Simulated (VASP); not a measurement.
# CaGaSiH (P3m1) in VASP: reference runs, part 2 of 2

VASP 6.6.1. The steps go on from the part before.

### 3 Single point, PBE (atoms moved at random, drawn with an rms of 0.05 Å)

Input file INCAR:

```
SYSTEM = CaGaSiH
PREC = Accurate ; ENCUT = 520
EDIFF = 1E-7 ; ISMEAR = -1
SIGMA = 0.05 ; LREAL = .False.
LASPH = .True. ; NELM = 80
ALGO = Normal ; ISIF = 2
LWAVE = .False. ; LCHARG = .False.
GGA = PE ; NBANDS = 22
```

Input file KPOINTS:

```
regular mesh
0
Gamma
  8 8 6
  0 0 0
```

Input file POSCAR:

```
CaGaSiH
1.0
    4.0911000000      0.0000000000      0.0000000000
   -2.0455500000      3.5429965294      0.0000000000
    0.0000000000      0.0000000000      4.7628000000
Ga Ca Si H
1 1 1 1
Direct
    0.0071420000      0.0041160000      0.5596200000
    0.3426050000      0.6739740000     -0.0039970000
    0.6586760000      0.3355890000      0.4299950000
    0.0004660000      0.0064040000      0.9189040000
```

Potentials or basis: VASP PAW PBE potentials, release 64 (Ga_d, Ca_sv, Si, H).

Run with:

```sh
$ cat potpaw_PBE.64/Ga_d/POTCAR potpaw_PBE.64/Ca_sv/POTCAR potpaw_PBE.64/Si/POTCAR potpaw_PBE.64/H/POTCAR > POTCAR
$ mpirun -np 1 vasp_std > vasp.out
```

OUTCAR:

```text
SYSTEM = CaGaSiH
   PREC = Accurate
   ENCUT = 520
   EDIFF = 1E-7
   ISMEAR = -1
   LREAL = .False.
   LASPH = .True.
   NELM = 80
   ISIF = 2
   GGA = PE

 ion  position               nearest neighbor table
   1  0.007  0.004  0.560-   4 1.71   3 2.39   3 2.45   3 2.49
   2  0.343  0.674  0.996-   3 3.11   3 3.13
   3  0.659  0.336  0.430-   1 2.39   1 2.45   1 2.49   2 3.11   2 3.13
   4  0.000  0.006  0.919-   1 1.71

  LATTYP: Found a hexagonal cell.
 ALAT       =     4.0911000000
 C/A-ratio  =     1.1641856713

  Lattice vectors:

 A1 = (   4.0911000000,   0.0000000000,   0.0000000000)
 A2 = (  -2.0455500000,   3.5429965294,   0.0000000000)
 A3 = (   0.0000000000,   0.0000000000,   4.7628000000)

Analysis of symmetry for initial positions (statically):
=====================================================================
 Subroutine PRICEL returns:
 Original cell was already a primitive cell.

 Routine SETGRP: Setting up the symmetry group for a
 hexagonal supercell.

 Subroutine GETGRP returns: Found  1 space group operations
 (whereof  1 operations were pure point group operations)
 out of a pool of 24 trial point group operations.

[... 191 lines left out ...]

 E-fermi :   5.0067     XC(G=0):  -9.7875

 val. band max:        4.8703154777   @ k =   0.0000   0.0000   0.5000
 cond. band min:       5.1762032702   @ k =   0.5000   0.5000   0.0000
 fundamental gap:      0.3058877925
 Fermi energy:         5.0067135667

 k-point     1 :       0.0000    0.0000    0.0000
  band No.  band energies     occupation
      1     -36.4548      2.00000
      2     -17.5338      2.00000
      3     -17.4234      2.00000
      4     -17.4218      2.00000
      5     -10.2318      2.00000
      6     -10.1662      2.00000
[... 989 lines left out ...]
     21       9.3699      0.00000
     22       9.9309      0.00000

 [... further k-points ...]

------------------------ aborting loop because EDIFF is reached ----------------------------------------

  FORCE on cell =-STRESS in cart. coord.  units (eV):
  Direction    XX          YY          ZZ          XY          YZ          ZX
  --------------------------------------------------------------------------------------
  -------------------------------------------------------------------------------------
  Total        0.1806221      0.0233549      0.3101621      0.3058135     -0.0608502     -0.2131377
  in kB        4.1918745      0.5420202      7.1982364      7.0973152     -1.4122110     -4.9464971
  external PRESSURE =       3.9773770 kB  Pullay stress =       0.0000000 kB

 VOLUME and BASIS-vectors are now :
 -----------------------------------------------------------------------------
  energy-cutoff  :      520.00
  volume of cell :       69.04
      direct lattice vectors                 reciprocal lattice vectors
     4.091100000  0.000000000  0.000000000     0.244433038  0.141123480  0.000000000
    -2.045550000  3.542996529  0.000000000     0.000000000  0.282246960  0.000000000
     0.000000000  0.000000000  4.762800000     0.000000000  0.000000000  0.209960527

 POSITION                                       TOTAL-FORCE (eV/Angst)
 -----------------------------------------------------------------------------------
      0.02080      0.01458      2.66536        -0.481233     -0.069332     -0.294002
      0.02298      2.38789      4.74376        -0.070341     -0.026389      0.054224
      2.00825      1.18899      2.04798         0.535265      0.105341      0.022864
     -0.01119      0.02269      4.37656         0.016309     -0.009619      0.216914
 -----------------------------------------------------------------------------------
    total drift:                               -0.000056     -0.000075      0.000479

  FREE ENERGIE OF THE ION-ELECTRON SYSTEM (eV)
  ---------------------------------------------------
  free  energy   TOTEN  =       -15.1139046228 eV

  energy  without entropy=      -15.1136906332  energy(sigma->0) =      -15.11379763
```

stdout:

```text
POSCAR found type information on POSCAR GaCaSiH
 POSCAR found :  4 types and       4 ions
 scaLAPACK will be used
 LDA part: xc-table for (Slater+PW92), standard interpolation
 POSCAR, INCAR and KPOINTS ok, starting setup
 FFT: planning ... GRIDC
 FFT: planning ... GRID_SOFT
 FFT: planning ... GRID
 WAVECAR not read
 entering main loop
```

Wall time 2.5 min (1 thread of Intel Xeon 6975P-C (Granite Rapids), shared host); peak memory 0.42 GiB.

Results:

- Free energy: -15.1139 eV
- Pressure: 0.4 GPa
- Largest force: 0.568 eV/Å
- Band gap on the k mesh: 0.31 eV, indirect (least direct gap 1.30 eV)

Forces in eV/Å, atoms in the order of the input:
```
Ga  -0.481 -0.069 -0.294
Ca  -0.070 -0.026  0.054
Si   0.535  0.105  0.023
H    0.016 -0.010  0.217
```

Levels at points of the mesh, in eV from the valence-band top:
| k point | band 11 | band 12 | band 13 | band 14 | band 15 | band 16 | band 17 | band 18 |
| --- | --- | --- | --- | --- | --- | --- | --- | --- |
| (0.00, 0.00, 0.00) | -4.83 | -2.19 | -0.87 | -0.61 | 1.15 | 2.76 | 3.14 | 3.44 |
| (0.50, 0.00, 0.00) | -7.35 | -3.48 | -1.87 | -0.97 | 0.33 | 1.40 | 2.37 | 2.56 |
| (0.00, 0.50, 0.00) | -7.18 | -3.52 | -1.93 | -1.04 | 0.33 | 1.50 | 2.40 | 2.59 |
| (0.50, 0.50, 0.00) | -7.08 | -3.51 | -1.97 | -1.08 | 0.31 | 1.54 | 2.44 | 2.60 |
| (0.00, 0.00, 0.50) | -6.88 | -0.34 | -0.05 | 0.00 | 1.36 | 1.51 | 1.54 | 2.40 |
| (0.50, 0.00, 0.50) | -6.85 | -4.97 | -2.22 | -2.09 | 1.31 | 2.62 | 3.65 | 4.29 |
| (0.00, 0.50, 0.50) | -6.69 | -4.95 | -2.18 | -2.11 | 1.19 | 2.56 | 3.62 | 4.26 |
| (0.50, 0.50, 0.50) | -6.60 | -4.92 | -2.18 | -2.15 | 1.14 | 2.55 | 3.61 | 4.25 |

A k mesh can miss the band edges.
